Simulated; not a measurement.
Theory: DFT PBE, scalar-relativistic, plane waves, PAW. Settings: cutoff 420 eV, Γ-centred meshes spaced at most about 0.3 Å⁻¹, and about 0.25 Å⁻¹ or finer for metals (2π included), Gaussian smearing. Spin is collinear.

All energies are static (0 K, no zero-point motion).

Compare these two cells of MoBr₂, each relaxed at this level.

A. (parallel moments up to 0.4 μB)

```xyz
6
Lattice="6.3218 0.0000 0.0000 0.0000 3.3676 0.0000 -1.9151 0.0000 7.6126" Properties=species:S:1:pos:R:3 pbc="T T T"
Mo    0.2287    0.8419    3.9584
Mo    4.1780    2.5257    3.6542
Br    2.6106    0.8419    5.2590
Br   -0.6024    2.5257    5.6702
Br    1.7962    2.5257    2.3536
Br    5.0091    0.8419    1.9424
```

B. (parallel moments up to 1.5 μB)

```xyz
3
Lattice="1.8638 1.0761 7.2249 -1.8638 1.0761 7.2249 0.0000 -2.1521 7.2249" Properties=species:S:1:pos:R:3 pbc="T T T"
Mo    0.0000    0.0000    0.0000
Br    0.0000    0.0000   15.9824
Br    0.0000    0.0000    5.6925
```

Question: Which is lower in energy, and by how much?

Answer: A is lower, by 96 meV/atom. A has space group P2_1/m (No. 11), 27.0 Å³/atom and no gap on its mesh; B has the cadmium chloride type, space group R-3m (No. 166), 29.0 Å³/atom and no gap. Counting Br atoms around Mo (those within 1.25 times the shortest such distance or 1.15 times the sum of covalent radii), A and B both have Mo 6. Origin: A, invented, then shaken at random and relaxed again; B, invented. The lowest form computed isn't among them: it has space group Cmce (No. 64), 33.6 Å³/atom, is reached from a Materials Project cell and lies 0.56 eV/atom below the best shown.

No dispersion correction is applied, so the spacing and binding between layers, chains or molecules are poorly described (P2_1/m, R-3m), and this can change margins and order among such cells. The magnetic state reached may not be the lowest. Cells relaxed within their symmetry can be saddle points. Some candidate types were left out of the draw beforehand, so a known form may be missing.
